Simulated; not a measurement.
# FeNi (Tetrataenite): further runs on the relaxed cell

An exercise on one series of results from a longer session: the logs are not shown, and one member is left open.

Program: an electronic-structure code. Level of theory: DFT PBE, scalar-relativistic, plane waves, PAW. These are calculated values, not measurements.

1 further run of the same task is left out (set aside as unsound or not needed).

**The system as given**

It takes space group P4/mmm (No. 123, tetragonal). The conventional cell has a = 2.514 Å, b = 2.514 Å, c = 3.580 Å, α = 90.00°, β = 90.00°, γ = 90.00°. Fe (site symmetry 4/mmm) has 4 Fe at 2.51 Å and 8 Ni at 2.52 Å as nearest neighbours. Ni (site symmetry 4/mmm) is surrounded by 4 Ni at 2.51 Å and 8 Fe at 2.52 Å.

Structure file:

```cif
data_structure
_symmetry_space_group_name_H-M 'P4/mmm'
_symmetry_Int_Tables_number 123
_cell_length_a 2.5142
_cell_length_b 2.5142
_cell_length_c 3.5796
_cell_angle_alpha 90.000
_cell_angle_beta 90.000
_cell_angle_gamma 90.000
_cell_volume 22.63
loop_
_atom_site_label
_atom_site_type_symbol
_atom_site_symmetry_multiplicity
_atom_site_Wyckoff_symbol
_atom_site_fract_x
_atom_site_fract_y
_atom_site_fract_z
_atom_site_occupancy
Fe1 Fe 1 a 0.00000 0.00000 0.00000 1
Ni1 Ni 1 d 0.50000 0.50000 0.50000 1
```

It is the result of an earlier relaxation at this level (volume 11.31 Å³/atom; gap on the mesh: none (metal), site moments up to 2.7 μB).

The first run:

Contents of input.yaml:

```yaml
crystal:
  lattice:
    - [2.5141570354, 0.0, 0.0]
    - [0.0, 2.5141570354, 0.0]
    - [0.0, 0.0, 3.579561202]
  atoms:
    - { symbol: Fe, position: [0.0, 0.0, 0.0], spin: 2.93 }
    - { symbol: Ni, position: [0.5, 0.5, 0.5], spin: 0.75 }
basis:
  ecutwfc: 420
kpoints:
  mp_grid: { grid: [16, 16, 12] }
  band_path:
    path:
      - [[0.0, 0.0, 0.0], [0.0, 0.5, 0.0], [0.5, 0.5, 0.0], [0.0, 0.0, 0.0], [0.0, 0.0, 0.5], [0.0, 0.5, 0.5], [0.5, 0.5, 0.5], [0.0, 0.0, 0.5]]
      - [[0.0, 0.5, 0.0], [0.0, 0.5, 0.5]]
      - [[0.5, 0.5, 0.0], [0.5, 0.5, 0.5]]
    npoints: 14
hamiltonian:
  xc: pbe
scf:
  occupations: { method: gaussian, width: 0.1 }
  n_extra_bands: 6
output:
  forces: true
  stress: true
  eigenvalues: true
  populations: true
  dos: { projected: true, de: 0.02, nscf_kmesh: { grid: [24, 24, 18] } }
  bader: true
magnetization:
  spin_polarized: true
checkpoint:
  read: start.run
  write: ck
  compress: false
  write_wavefunctions: false
  write_every: 100000
```

Launch:

```bash
> dft run input.yaml --threads 1 --pin off --max-ram 2560MiB --backend cpu --events-out ev --progress --plain --runs-dir out
```

Steps of the session up to this table: Electronic structure at the relaxed geometry; Relaxing with PBEsol; Relaxing with LDA; The cell under PBE+D3(BJ).

One of the session's tables, all rows but one given; the rest of the session is left out.

It belongs to the step «One structure, several functionals». 

| functional | a (Å) | b (Å) | c (Å) | volume (Å³/atom) |
| --- | --- | --- | --- | --- |
| PBE | 2.514 | 2.514 | 3.580 | 11.31 |
| PBEsol | ? | ? | ? | ? |
| LDA | 2.428 | 2.428 | 3.503 | 10.32 |
| PBE+D3(BJ) | 2.487 | 2.487 | 3.548 | 10.97 |

Q: Estimate the row for PBEsol from the others.

**Answer.** a (Å): 2.468; b (Å): 2.468; c (Å): 3.533; volume (Å³/atom): 10.76. In the column «a (Å)» it lies between LDA (2.428) and PBE+D3(BJ) (2.487).

Caveats from the session: Warnings in the runs' records: stability check not made.

Timing: 5 of the runs behind this (inputs of 2 atoms) took 38 s to 2.1 min of wall time each (median 89 s), on one thread of Intel Xeon 6975P-C (Granite Rapids). For example: PBE cell relaxation, 74 s; PBEsol cell relaxation, 89 s; PBE+D3(BJ) cell relaxation, 94 s; LDA cell relaxation, 2.1 min. Each time covers all that its run computed. The hosts were shared, so the times are rough. The program was a development build.
